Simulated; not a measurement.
# HgPd: two-dimensional strain map

The calculation used DFT PBEsol, scalar-relativistic, plane waves, PAW. Cutoff 420 eV, Γ-centred 16×16×14 k-points, Gaussian smearing of 0.15 eV. Spin–orbit coupling is left out, which can shift energies with elements as heavy as these. No spin polarisation. Energies are free energies at this smearing, counted from the undisturbed cell; pressure is positive in compression.

The undisturbed cell (as given, not relaxed at this level; it stands at 0.0 GPa, and it needn't be the usual structure):

```yaml
crystal:
  lattice:
    - [3.02995, 0.00000, 0.00000]
    - [0.00000, 3.02995, 0.00000]
    - [0.00000, 0.00000, 3.69200]
  atoms:
    - { symbol: Hg, position: [0.00000, 0.00000, 0.00000] }
    - { symbol: Pd, position: [0.50000, 0.50000, 0.50000] }
```

The cell is strained by p along both x and y and by q along z, fractional coordinates fixed. Points are written (p, q).

Energy above the undisturbed cell in meV/atom (a dash: not computed):

| p \ q | -0.050 | -0.025 | 0.000 | 0.025 | 0.050 |
| --- | --- | --- | --- | --- | --- |
| -0.050 | ? | 148.8 | 94.4 | 57.9 | 37.0 |
| -0.025 | 94.1 | ? | 21.0 | ? | 5.4 |
| 0.000 | 26.4 | 7.0 | 0.0 | 4.2 | 18.5 |
| 0.025 | 6.7 | 8.0 | 19.1 | 38.5 | 65.4 |
| 0.050 | 23.4 | 42.3 | ? | 100.2 | 137.6 |

Problem. Fill in the withheld energies.

Solution. (-0.050, -0.050): 223.2; (-0.025, -0.025): 49.6; (-0.025, 0.025): 6.8; (0.050, 0.000): 68.2.

Timing: 25 of the runs behind this (PBEsol single point; inputs of 2 atoms) needed 11 to 21 s of wall time each (median 14 s), on one thread of Arm Neoverse V1. Launch command: `dft run input.yaml --threads 1 --pin off --max-ram 2560MiB --backend cpu --events-out ev --progress --plain --runs-dir out`. The hosts were shared, so the times are rough. The program was a development build.
